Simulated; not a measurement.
TiSe2:

```xyz
3
Lattice="3.5360 0.0000 0.0000 -1.7680 3.0623 0.0000 0.0000 0.0000 6.0040" Properties=species:S:1:pos:R:3 pbc="T T T"
Se    1.7680    1.0208    4.4718
Se    0.0000    2.0415    1.5322
Ti    0.0000    0.0000    0.0000
```

```yaml
Program: an electronic-structure code
Task: relaxation of cell and atoms
Functional: PBEsol
Dispersion: D4
Potentials_or_basis: built-in PAW
Cutoff: "420 eV (not typed: the program's choice for these potentials)"
k_mesh: 9 × 9 × 5
Occupations: fermi-dirac, width 0.05 eV
Spin: no spin polarisation
```

At the start: volume 21.67 Å³/atom.

How do energy, volume and symmetry change on relaxing?

It ends after 6 steps and the volume is 19.89 Å³/atom (-8.2 %); space group P-3m1 (No. 164, to 0.05 Å).

Step by step:
```
step  energy change (eV)  largest force (eV/Å)  volume (Å³)
   1              0.0000                0.0947        65.01
   2             -0.0555                0.0087        60.81
   3             -0.0591                0.0367        59.35
   4             -0.0594                0.0019        59.69
   5             -0.0594                0.0008        59.68
   6             -0.0589                0.0007        59.68
```

Final structure:
```
Se Ti
1.0
     3.44826    0.00000    0.00000
    -1.72413    2.98628    0.00000
     0.00000    0.00000    5.79578
Se Ti
2 1
Direct
  0.66667 0.33333 0.73286
  0.33333 0.66667 0.26714
  0.00000 0.00000 0.00000
```

Caveat: the plane-wave basis is chosen anew once the cell has moved, so the energies of steps on either side of that aren't comparable; the PAW data sets come from PBE, with cores solved anew for the run's functional, which leaves a small shift of forces and pressure.

Timing: the PBEsol+D4 cell relaxation behind this (3 atoms in its input) took 29 s (wall time) on 2 threads of Intel Xeon at 2.5 GHz (Skylake/Cascade Lake), with a peak memory of 0.44 GiB. Command: `dft run input.yaml --threads 2 --pin off --max-ram 5632MiB --backend cpu --events-out ev --progress --plain --runs-dir out`. The host was shared, so the time is rough. The program was a development build.
